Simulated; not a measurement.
# TlI: clamped-ion strain scan

Level of theory: DFT r2SCAN, scalar-relativistic, plane waves, PAW. The runs took a 500 eV cutoff, a Γ-centred 6×6×4 mesh and Gaussian smearing (0.05 eV). Spin–orbit coupling is left out, which matters for the heavy elements here. No spin polarisation. Energies are free energies at this smearing, counted from the undisturbed cell; pressure is positive in compression.

Zero of the scan (as given, not relaxed at this level; it stands at 0.6 GPa, and it needn't be the usual structure):

```yaml
crystal:
  lattice:
    - [2.29100, -6.46000, 0.00000]
    - [2.29100, 6.46000, 0.00000]
    - [0.00000, 0.00000, 5.25100]
  atoms:
    - { symbol: Tl, position: [0.60800, 0.39200, 0.25000] }
    - { symbol: Tl, position: [0.39200, 0.60800, 0.75000] }
    - { symbol: I, position: [0.86670, 0.13330, 0.25000] }
    - { symbol: I, position: [0.13330, 0.86670, 0.75000] }
```

The cell is strained by ε times the Voigt pattern (0, 0, 0, 0, 1, 0) (xx, yy, zz, yz, xz, xy; engineering shear) with fractional coordinates fixed.

| ε | ΔE (meV/atom) | stress summed along the pattern (GPa, tension positive) | pressure (GPa) | gap on the mesh (eV) |
| --- | --- | --- | --- | --- |
| -0.1000 | 25.9 | -2.14 | 1.1 | 2.50 |
| -0.0500 | 6.3 | -1.03 | 0.8 | 2.62 |
| 0.0000 | 0.0 | 0.00 | 0.6 | 2.66 |
| 0.0125 | 0.4 | 0.25 | 0.6 | 2.65 |
| 0.0250 | 1.6 | 0.51 | 0.7 | 2.65 |
| 0.0375 | 3.5 | ? | ? | 2.63 |
| 0.0625 | 9.9 | 1.30 | 0.8 | 2.60 |
| 0.0750 | 14.4 | 1.57 | 0.9 | 2.57 |
| 0.0875 | 19.7 | ? | ? | 2.54 |

By symmetry 0.1000 repeats -0.1000, -0.0750 repeats 0.0750, 0.0500 repeats -0.0500, -0.0250 repeats 0.0250 in energy, with the opposite slope along the path.

(1) Give the withheld values.

Answers

(1) stress summed along the pattern (GPa, tension positive) at ε = 0.0375: 0.77; pressure (GPa) at ε = 0.0375: 0.7; stress summed along the pattern (GPa, tension positive) at ε = 0.0875: 1.85; pressure (GPa) at ε = 0.0875: 1.0.

Time and hardware: 9 of the runs behind this (r2SCAN single point; inputs of 4 atoms) took 26 to 34 s of wall time each (median 27 s), on one thread of Arm Neoverse V2. Launch command: `dft run input.yaml --threads 1 --pin off --max-ram 2560MiB --backend cpu --events-out ev --progress --plain --runs-dir out`. The hosts were shared, and the program was a development build.
